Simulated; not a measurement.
# HCl: a single-point run

Aim: a sound single-point run of HCl. The structure is shown as the input types it.

Computed with an electronic-structure code (density functional or hybrid calculation with the settings of its input, plane waves (as first typed), unless a step's input says otherwise).

1 further run of the same task is left out (it didn't finish).

**1. The system as given**

It takes space group Cmc2_1 (No. 36, orthorhombic). Conventional cell: a = 5.746 Å, b = 4.899 Å, c = 5.120 Å, α = 90.00°, β = 90.00°, γ = 90.00°. H (site symmetry m) is surrounded by 1 Cl at 1.31 Å. Cl (site symmetry m) has 1 H at 1.31 Å as nearest neighbours.

As a file:

```
CELL_PARAMETERS angstrom
2.87276 -2.44939 0.00000
2.87276 2.44939 0.00000
0.00000 0.00000 5.12025
ATOMIC_POSITIONS crystal
H 0.93681 0.06319 0.17664
H 0.06319 0.93681 0.67664
Cl 0.75153 0.24847 0.99336
Cl 0.24847 0.75153 0.49336
```

**2. The calculation**

Input file input.yaml:

```yaml
crystal:
  lattice:
    - [2.8727576793, -2.4493857968, 0.0]
    - [2.8727576793, 2.4493857968, 0.0]
    - [0.0, 0.0, 5.1202468174]
  atoms:
    - { symbol: H, position: [0.9368068119, 0.0631931881, 0.1766409016] }
    - { symbol: H, position: [0.0631931881, 0.9368068119, 0.6766409016] }
    - { symbol: Cl, position: [0.7515254492, 0.2484745508, -0.0066409016] }
    - { symbol: Cl, position: [0.2484745508, 0.7515254492, 0.4933590984] }
kpoints:
  mp_grid: { grid: [4, 4, 2] }
hamiltonian:
  xc: hse06
scf:
  occupations: { method: fixed }
  n_extra_bands: 5
  max_iter: 69
output:
  forces: true
  stress: true
  eigenvalues: true
basis:
  ecutwfc: 80
```

On the command line:

```
dft run input.yaml --threads 4 --pin off --max-ram 3686MiB --backend cpu --events-out ev --progress --plain --runs-dir out
```

What happens when this is run?

This run ends as converged, with warnings (cutoff below recommended, stress exchange threshold loose, stress scf threshold loose). Its log warns: «basis.ecutwfc = 80 eV is below the records' recommended 420 eV ...»

Look at the input: basis.ecutwfc is 80. The cutoff lies far under what these potentials need. The potentials' recommended cutoff is 420 eV.

The test: delete basis.ecutwfc (the default then holds).

Cost: of two timed runs behind this (inputs of 4 atoms), the shorter needed 1.1 s of wall time and the longer 6.3 s, on 4 threads of Arm Neoverse V2. Of these: HSE06 single point, 6.3 s. The hosts were shared, and the program was a development build.
